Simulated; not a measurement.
Bi₂TeSe₂: relaxation

Input:

```yaml
crystal:
  lattice:
    - [4.233715, 0.0, 0.0]
    - [-2.116858, 3.666511, 0.0]
    - [-2.116858, 1.22217, 9.830084]
  atoms:
    - { symbol: Bi, position: [0.39806, 0.60194, 0.19418] }
    - { symbol: Bi, position: [0.60194, 0.39806, 0.80582] }
    - { symbol: Se, position: [0.2116, 0.7884, 0.6348] }
    - { symbol: Se, position: [0.7884, 0.2116, 0.3652] }
    - { symbol: Te, position: [0.0, 0.0, 0.0] }
  symmetry: { tolerance: 0.0003 }
kpoints:
  mp_grid: { grid: [6, 6, 6], shift: [0, 0, 0] }
magnetization:
  spin_polarized: false
scf:
  occupations: { method: fermi_dirac }
  lower_state_search: "off"
hamiltonian:
  pseudopotentials: { kind: paw }
  xc: pbe
basis:
  ecutwfc: 420
  fft_grid_basis: typed
relax:
  max_steps: 60
output:
  forces: true
  stress: true
  eigenvalues: true
  bader: true
  populations: true
  elf: true
  write_potential: true
  volumetric_format: npy
  dos:
    e_range: [-12, 8]
    de: 0.05
    projected: { site_lists: { Bi: [Bi], Se: [Se], Te: [Te] } }
checkpoint:
  read: saved_state
```

Launch command:

```bash
dft run input.yaml --threads 2 --pin off --max-ram 2560MiB --backend cpu --events-out ev --progress --plain --runs-dir out
```

Origin of the cell: a database entry, scaled a little.

The smearing width isn't typed, so it takes its default of 0.1 eV.

The saved state is a converged single point of the same cell.

Steps:

```csv
step,ΔF (meV/atom),max force component (eV/Å),SCF iterations,step was
1,0.0,1.771,6,accepted
2,-58.5,0.443,6,accepted
3,-65.2,0.059,5,accepted
4,-65.3,0.005,5,accepted
5,-65.3,0.005,2,accepted
```

Step 1, with forces in eV/Å:

```xyz
5
Lattice="4.234 0.000 0.000 -2.117 3.667 0.000 -2.117 1.222 9.830" Properties=species:S:1:pos:R:3:forces:R:3 pbc="T T T" step=1
Bi    0.000    2.444    1.909    0.000    0.000    1.771
Bi    0.000    2.444    7.921    0.000    0.000   -1.771
Se   -2.117    3.667    6.240    0.000    0.000    0.690
Se    2.117    1.222    3.590    0.000    0.000   -0.690
Te    0.000    0.000    0.000    0.000    0.000    0.000
```

Step 2, with forces in eV/Å:

```xyz
5
Lattice="4.234 0.000 0.000 -2.117 3.667 0.000 -2.117 1.222 9.830" Properties=species:S:1:pos:R:3:forces:R:3 pbc="T T T" step=2
Bi    0.000    2.444    2.104    0.000    0.000   -0.298
Bi    0.000    2.444    7.726    0.000    0.000    0.298
Se   -2.117    3.667    6.267    0.000    0.000   -0.443
Se    2.117    1.222    3.563    0.000    0.000    0.443
Te    0.000    0.000    0.000    0.000    0.000    0.000
```

Step 3, with forces in eV/Å:

```xyz
5
Lattice="4.234 0.000 0.000 -2.117 3.667 0.000 -2.117 1.222 9.830" Properties=species:S:1:pos:R:3:forces:R:3 pbc="T T T" step=3
Bi    0.000    2.444    2.124    0.000    0.000    0.034
Bi    0.000    2.444    7.707    0.000    0.000   -0.034
Se   -2.117    3.667    6.167    0.000    0.000    0.059
Se    2.117    1.222    3.664    0.000    0.000   -0.059
Te    0.000    0.000    0.000    0.000    0.000    0.000
```

Step 5, with forces in eV/Å:

```xyz
5
Lattice="4.234 0.000 0.000 -2.117 3.667 0.000 -2.117 1.222 9.830" Properties=species:S:1:pos:R:3:forces:R:3 pbc="T T T" step=5
Bi    0.000    2.444    2.121    0.000    0.000    0.000
Bi    0.000    2.444    7.709    0.000    0.000    0.000
Se   -2.117    3.667    6.178    0.000    0.000    0.005
Se    2.117    1.222    3.652    0.000    0.000   -0.005
Te    0.000    0.000    0.000    0.000    0.000    0.000
```

| Property | Result |
| --- | --- |
| Free energy lowered by | 65.3 meV/atom |
| Final pressure | 1.67 GPa |
| Relaxation steps listed | 5 |
| Gap on the mesh | 0.61 eV |

Caveats: no spin-orbit coupling, though heavy elements are present; the SCF threshold is looser than advised for a stress; the relaxation held the start's symmetry, so the end may be a saddle point.

Time: 48 s on 2 threads of Arm Neoverse V2, with other jobs on the host, peak memory 0.57 GiB, from a saved density.
